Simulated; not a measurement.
# What strain does to Li₂ZrN₂ (P-3m1)

Li₂ZrN₂ (P-3m1) from a database of computed structures, relaxed with r2SCAN in a plane-wave code. It is trigonal, P-3m1 (No. 164); a = 3.279 Å, c = 5.428 Å in the conventional setting, 10.11 Å³ an atom. Li is surrounded by 4 N at 2.09–2.13 Å; Zr is surrounded by 6 N at 2.25 Å; N is surrounded by 4 Li at 2.09–2.13 Å and 3 Zr at 2.25 Å.

The axes x, y and z are those of this cell:
```yaml
crystal:
  lattice:
    - [3.27897, 0.00000, 0.00000]
    - [-1.63949, 2.83967, 0.00000]
    - [0.00000, 0.00000, 5.42792]
  atoms:
    - { symbol: Li, position: [0.66667, 0.33333, 0.38414] }
    - { symbol: Li, position: [0.33333, 0.66667, 0.61586] }
    - { symbol: Zr, position: [0.00000, 0.00000, 0.00000] }
    - { symbol: N, position: [0.66667, 0.33333, 0.77695] }
    - { symbol: N, position: [0.33333, 0.66667, 0.22305] }
```

Unstrained: With PBE the valence top lies at Γ and the conduction bottom at L, 1.745 eV higher; the smallest vertical gap, at L, is 2.408 eV. The r2SCAN gap is indirect, 2.124 eV (Γ to L), below the direct gap of 2.803 eV at L. The HSE06 gap is indirect, 2.772 eV (Γ to L), below the direct gap of 3.540 eV at L. Meshes: PBE 12×12×6, r2SCAN 12×12×6, HSE06 6×6×4. Strains are changes of length per length. After each strain the atoms were relaxed again with r2SCAN within the symmetry that the strain leaves, so tilts or polar shifts that break it weren't tested; points keep the names that they have in the unstrained zone. Spin-unpolarised throughout; all numbers are computed.

Changes of the least gap in eV (an overlap counts as a negative gap):

| strain | volume change (%) | space group | PBE | r2SCAN | HSE06 | energy rise, r2SCAN (meV/atom) |
| --- | --- | --- | --- | --- | --- | --- |
| epitaxial -5.77 % in the xy plane, free normal strain +3.39 % | -8.2 | P-3m1 | -0.554 | -0.578 | -0.590 | 97.9 |
| biaxial +2.07 % in x and y, z held | +4.2 | P-3m1 | +0.098 | +0.098 | +0.099 | 11.4 |
| uniaxial +1.62 % along x | +1.6 | C2/m | +0.004 | +0.003 | +0.006 | 3.0 |

Epitaxial -5.77 % in the xy plane, free normal strain +3.39 %. HSE06: the gap goes from 2.772 to 2.182 eV (-0.590 eV); with r2SCAN the top three valence levels at Γ, grouped 2+1 from the top over 391 meV, become 2+1 over 828 meV. Stress change with r2SCAN, compression positive: xx +29.31, yy +29.31, zz 0.00 GPa.

Biaxial +2.07 % in x and y, z held. HSE06: the gap goes from 2.772 to 2.871 eV (+0.099 eV); with r2SCAN the top three valence levels at Γ, grouped 2+1 from the top over 391 meV, become 2+1 over 302 meV. Stress change with r2SCAN, compression positive: xx -8.35, yy -8.35, zz -2.17 GPa.

Uniaxial +1.62 % along x, other directions held. HSE06: the gap goes from 2.772 to 2.778 eV (+0.006 eV); with r2SCAN the top three valence levels at Γ, grouped 2+1 from the top over 391 meV, become 1+1+1 over 394 meV. Stress change with r2SCAN, compression positive: xx -5.74, yy -1.08, zz -0.91, yz -0.37 GPa.

The meshes of the hybrids are coarse, so their gaps aren't converged to the digits shown.

The splittings at Γ are without spin-orbit coupling, which regroups them where it is of like size.

Wall times with 5 atoms in the input: PBE single point (4 runs), 1.7 to 3.7 s each; r2SCAN single point (4 runs), 4 to 9.5 s each; HSE06 single point (4 runs), 37 to 50 s each. They ran on 4 threads of Arm Neoverse V1. Launch command: `dft run input.yaml --threads 4 --pin off --max-ram 4608MiB --backend cpu --events-out ev --progress --plain --runs-dir out`. Each time covers all that its run computed. The hosts were shared with other jobs. The program was a development build.
